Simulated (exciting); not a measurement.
# PrBi (Fm-3m) in exciting: further runs, part 2 of 2

exciting sodium. Earlier steps stand in the parts before.

**3. Single point, PBE, collinear spin, ferromagnetic start**

input.xml reads:

```xml
<input>
  <title>PrBi</title>
  <structure speciespath="./" tshift="false">
    <crystal scale="1">
      <basevect>0.000000000000 6.092477025793 6.092477025793</basevect>
      <basevect>6.092477025793 0.000000000000 6.092477025793</basevect>
      <basevect>6.092477025793 6.092477025793 0.000000000000</basevect>
    </crystal>
    <species speciesfile="Bi.xml" rmt="2.3">
      <atom coord="0.500000000000 0.500000000000 0.500000000000" bfcmt="0 0 0"/>
    </species>
    <species speciesfile="Pr.xml" rmt="2.3">
      <atom coord="0.000000000000 0.000000000000 0.000000000000" bfcmt="0 0 -8"/>
    </species>
  </structure>
  <groundstate do="fromscratch" ngridk="7 7 7" rgkmax="9.5" gmaxvr="14" lmaxapw="10" lmaxmat="10" lmaxvr="8" xctype="GGA_PBE" stype="Gaussian" swidth="0.00044099" nempty="26" ValenceRelativity="iora*" epsengy="1e-05" epspot="1e-05" maxscl="90" tforce="true" outputlevel="normal">
    <spin reducebf="0.5"/>
  </groundstate>
</input>
```

Potentials or basis: all-electron LAPW+lo, shipped species files, valence relativity iora*.

Started as:

```console
$ OMP_NUM_THREADS=1 exciting_smp
```

INFO.OUT:

```text
================================================================================
EXCITING SODIUM started
All units are atomic (Hartree, Bohr, etc.)
================================================================================

********************************************************************************
* Ground-state run starting from atomic densities                              *
********************************************************************************

++++++++++++++++++++++++++++++++++++++++++++++++++++++++++++++++++++++++++++++++
+ Starting initialization                                                      +
++++++++++++++++++++++++++++++++++++++++++++++++++++++++++++++++++++++++++++++++

 Lattice vectors (cartesian) :
      0.0000000000      6.0924770258      6.0924770258
      6.0924770258      0.0000000000      6.0924770258
      6.0924770258      6.0924770258      0.0000000000

 Reciprocal lattice vectors (cartesian) :
     -0.5156511285      0.5156511285      0.5156511285
      0.5156511285     -0.5156511285      0.5156511285
      0.5156511285      0.5156511285     -0.5156511285

 Unit cell volume                           :     452.2844913092
 Brillouin zone volume                      :       0.5484384678

 Species :    1 (Bi)
     parameters loaded from                 :    Bi.xml
     name                                   :    bismuth
     nuclear charge                         :     -83.00000000
     electronic charge                      :      83.00000000
     atomic mass                            :  380947.92830000
     muffin-tin radius                      :       2.30000000
     # of radial points in muffin-tin       :     450

     atomic positions (lattice) :
[... 836 lines left out ...]
 Abs. change in max-nonIBS-force   (target) :   0.00000      ( 0.500000E-04)

++++++++++++++++++++++++++++++++++++++++++++++++++++++++++++++++++++++++++++++++
| Convergency criteria checked for the last 2 iterations                       +
| Convergence targets achieved. Performing final SCF iteration                 +
++++++++++++++++++++++++++++++++++++++++++++++++++++++++++++++++++++++++++++++++
 Total energy                               :    -30824.40711821
 _______________________________________________________________
 Fermi energy                               :         0.29231009
 Kinetic energy                             :     35187.37695636
 Coulomb energy                             :    -65396.30115398
 Exchange energy                            :      -607.08034666
 Correlation energy                         :        -8.40257393
 No external B-field energy in total energy
[... 14 lines left out ...]
 Moments :
     interstitial                           :         0.05821932
     moment in muffin-tin spheres :
                  atom     1    Bi          :        -0.05550776
                  atom     2    Pr          :         2.01469147
     total moment in muffin-tins            :         1.95918371
     total moment                           :         2.01740302

++++++++++++++++++++++++++++++++++++++++++++++++++++++++++++++++++++++++++++++++
+ Self-consistent loop stopped                                                 +
++++++++++++++++++++++++++++++++++++++++++++++++++++++++++++++++++++++++++++++++
 STATE.OUT is written

--------------------------------------------------------------------------------
- Writing atomic positions and forces                                          -
--------------------------------------------------------------------------------

 Atomic positions (lattice) :
 atom     1  Bi  :     0.50000000    0.50000000    0.50000000
 atom     2  Pr  :     0.00000000    0.00000000    0.00000000

 Total atomic forces including IBS (cartesian) :
 atom     1  Bi  :    -0.00000000    0.00000000    0.00000000
 atom     2  Pr  :     0.00000000   -0.00000000   -0.00000000

 Atomic force components including IBS (cartesian) :
 atom     1  Bi  :     0.00000000   -0.00000000    0.00000000   HF force
                 :    -0.00000000    0.00000000    0.00000000   core correction
                 :     0.00000000   -0.00000000   -0.00000000   IBS correction
 atom     2  Pr  :    -0.00000000    0.00000000   -0.00000000   HF force
                 :     0.00000000   -0.00000000   -0.00000000   core correction
                 :    -0.00000000    0.00000000    0.00000000   IBS correction

********************************************************************************
* Groundstate module stopped                                                   *
********************************************************************************

--------------------------------------------------------------------------------
- CAUTION! Warnings have been written in file WARNING.OUT !                    -
--------------------------------------------------------------------------------
================================================================================
| EXCITING SODIUM stopped                                                      =
================================================================================
```

WARNINGS.OUT:

```text
Inversion symmetry is present. Consider using input%groundstate%solver%type = "inversionsymmetry"
```

Run time: 9.4 min. Hardware: 1 thread of Arm Neoverse V2, shared host; peak memory 0.2 GiB.

What came out:

```yaml
Free_energy: -838774.8492 eV
Band_gap_on_the_k_mesh: none (metal or under the smearing width)
Net_moment: 2.02 μB per cell
Site_moments: Bi -0.06; Pr +2.01 μB
All_electrons_inside_the_program's_atomic_spheres: Bi 79.94; Pr 55.54 (radii Bi 2.3, Pr 2.3 bohr)
```

Caveat: the magnetic or orbital state may not be the lowest; the log's total energy holds no entropy term; the free energy is that total less TS from the occupations; spin-orbit coupling is left out, which moves the levels of the heavy elements; without U or exact exchange the f levels are misplaced, which can close gaps and shift moments and volumes. The state reached can hang on the start; a lower one may exist.
